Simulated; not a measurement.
# LuF3 (P-3m1): a single-point run

The task is a single-point run on LuF3 (P-3m1). The structure is shown as the input types it.

Computed with an electronic-structure code (DFT PBE, scalar-relativistic, plane waves, PAW, unless a step's input says otherwise).

### 1 The starting structure

The structure is trigonal, space group P-3m1 (No. 164). Conventional cell: a = 3.926 Å, b = 3.926 Å, c = 4.309 Å, α = 90.00°, β = 90.00°, γ = 120.00°. F (site symmetry 3m) has 3 Lu at 2.31 Å as nearest neighbours. Around F (site symmetry -3m) lie 2 Lu at 2.15 Å. Lu (site symmetry -3m) has 8 F at 2.15 to 2.31 Å as nearest neighbours.

Structure file:

```
F Lu
1.0
     3.92595    0.00000    0.00000
    -1.96297    3.39997    0.00000
     0.00000    0.00000    4.30918
F Lu
3 1
Direct
  0.33333 0.66667 0.60474
  0.66667 0.33333 0.39526
  0.00000 0.00000 0.00000
  0.00000 0.00000 0.50000
```

### 2 Input and run

File input.yaml:

```yaml
crystal:
  lattice:
    - [3.925945260042, 0.0, 0.0]
    - [-1.962972630021, 3.399968329064, 0.0]
    - [0.0, 0.0, 4.3091812136]
  atoms:
    - { symbol: F, position: [0.3333333333333, 0.6666666666667, 0.6047354755] }
    - { symbol: F, position: [0.6666666666667, 0.3333333333333, 0.3952645245] }
    - { symbol: F, position: [0.0, 0.0, 0.0] }
    - { symbol: Lu, position: [0.0, 0.0, 0.5] }
basis:
  ecutwfc: "120 eV"
  ecutrho_ratio: 4
kpoints:
  mp_grid: { grid: [10, 10, 8] }
hamiltonian:
  xc: pbe
scf:
  occupations: { method: gaussian, width: 0.05 }
  max_iter: 50
output:
  forces: true
  stress: true
```

On the command line:

```bash
$ dft run input.yaml --threads 2 --pin off --max-ram 3072MiB --backend cpu --events-out ev --progress --plain --runs-dir out
```

Q: Will this input give a usable result? If not, why, and what should change?

The run converged and reported no error, with warnings (cutoff below recommended). It gives a pressure of 101 GPa and a largest force of 5.1 eV/Å, which is large; a structure far from rest gives such values too, whatever the setting.

In the input, basis.ecutwfc is 120 eV. The cutoff lies far under what these potentials need. The potentials' recommended cutoff is 420 eV.

To check: set basis.ecutwfc to 420.

Of two timed runs behind this (inputs of 4 atoms), the shorter took 0.96 s of wall time and the longer 23 s, on 2 threads of Intel Xeon Platinum 8488C (Sapphire Rapids). Of these: PBE single point, 23 s. The hosts were shared, so the times are rough. The program was a development build.
